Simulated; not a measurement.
How far is PAW off for GaIr?

```yaml
crystal:
  lattice:
    - [3.01913, 0.00000, 0.00000]
    - [0.00000, 3.01913, 0.00000]
    - [0.00000, 0.00000, 2.97396]
  atoms:
    - { symbol: Ga, position: [0.00000, 0.00000, 0.00000] }
    - { symbol: Ir, position: [0.50000, 0.50000, 0.50000] }
```

Atoms are numbered in the order listed.

The geometry is COD entry 1523837, unchecked; take it as a test cell. The listed cell was then made from it by scaling, straining or moving an atom.

Spin–orbit coupling is left out, though it moves levels of the heavy atoms by tenths of an eV or more.

All numbers are computed: DFT, PBE, PAW with the program's default frozen-core files, scalar-relativistic; DFT, PBE, all-electron PAW with datasets made for the crystal, scalar-relativistic; DFT, PBE, all-electron LAPW, scalar-relativistic.

For PAW: a Γ-centred 11×11×11 k mesh, Fermi–Dirac smearing of 0.08 eV, cutoff 420 eV, no spin polarisation. The crystal-made all-electron datasets (AE datasets) take a cutoff of 300 eV at this cell. LAPW targets a basis error of 1 meV/atom. The runs share mesh, smearing and spin set-up. Plane-wave (PAW) pressures include the program's estimate of the Pulay term.

Stress and pressure are positive in compression.

The change that made this cell: z strained by -1 % at fixed volume.

No spin–orbit coupling: at heavy atoms the gradients can be off by tens of per cent for that reason.

In a metal, gradients converge slowly with the k mesh: the values move by tens of per cent from one mesh to another, at times in sign, so only the comparison on one mesh counts.

```csv
quantity,PAW,AE datasets,LAPW
pressure (GPa),12.96,12.99,12.99
stress xx (GPa),12.36,12.39,12.39
stress zz (GPa),14.18,14.20,14.20
field gradient Vzz at Ir2 (10²¹ V/m²),-3.17,-3.13,–
```

PAW's pressure differs from the LAPW value by -0.03 GPa. Datasets made for the crystal and LAPW share parts of one code, so their agreement isn't an independent check.

Time and hardware: 3 timed runs behind this (inputs of 2 atoms) needed 5.9 to 54 s of wall time each, on one thread (processor not recorded). The program was a development build.
